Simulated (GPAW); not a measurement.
Input of a GPAW 26.7.0 run:

File run.py:

```python
from ase.calculators.mixing import SumCalculator
from ase.filters import FrechetCellFilter
from ase.io import read, write
from ase.optimize import LBFGS
from dftd3.ase import DFTD3
from gpaw import GPAW, PW

atoms = read('POSCAR')

calc = GPAW(mode=PW(600),
            xc='PBE',
            kpts={'size': (8, 8, 8), 'gamma': True},
            occupations={'name': 'fermi-dirac', 'width': 0.05},
            nbands=11,
            convergence={'density': 1e-05, 'forces': 0.0001},
            maxiter=150,
            txt='gpaw.txt')
atoms.calc = SumCalculator([calc, DFTD3(method='pbe', damping='d3bj')])
opt = LBFGS(FrechetCellFilter(atoms), trajectory='relax.traj', logfile='-')
done = opt.run(fmax=0.05, steps=40)
calc.write('gs.gpw')
write('result.traj', atoms)
print('Converged:', done)
print('Cell:', atoms.cell.cellpar().round(4))
print('Volume:', round(atoms.get_volume(), 4))
print(atoms.get_scaled_positions().round(5))
```

Contents of POSCAR:

```
Si
1.0
    0.0000000000      2.7218511865      2.7218511865
    2.7218511865      0.0000000000      2.7218511865
    2.7218511865      2.7218511865      0.0000000000
Si
2
Direct
    0.5000000000      0.5000000000      0.5000000000
    0.7500000000      0.7500000000      0.7500000000
```

Potentials or basis: GPAW PAW data sets (gpaw-data 1.2.1), pw.

Launch:

```console
$ OMP_NUM_THREADS=1 python run.py
```

(1) Predict the relaxed cell.

(2) Predict the space group after relaxing (to 0.05 Å).

(3) Predict the dispersion energy per atom.

(4) What does it give for the relaxed volume?

## Answers

(1) a = 3.838 Å, b = 3.838 Å, c = 3.838 Å, α = 60.00°, β = 60.00°, γ = 60.00°.

(2) Fd-3m (No. 227).

(3) -0.315 eV.

(4) 19.98 Å³/atom.

Caveat: the real-space grid changes only in steps as the cell moves.

Run time: the PBE+D3(BJ) cell relaxation behind this (2 atoms in its input) needed 18 s (wall time) on one thread of Arm Neoverse V2. The host was shared, so the time is rough.
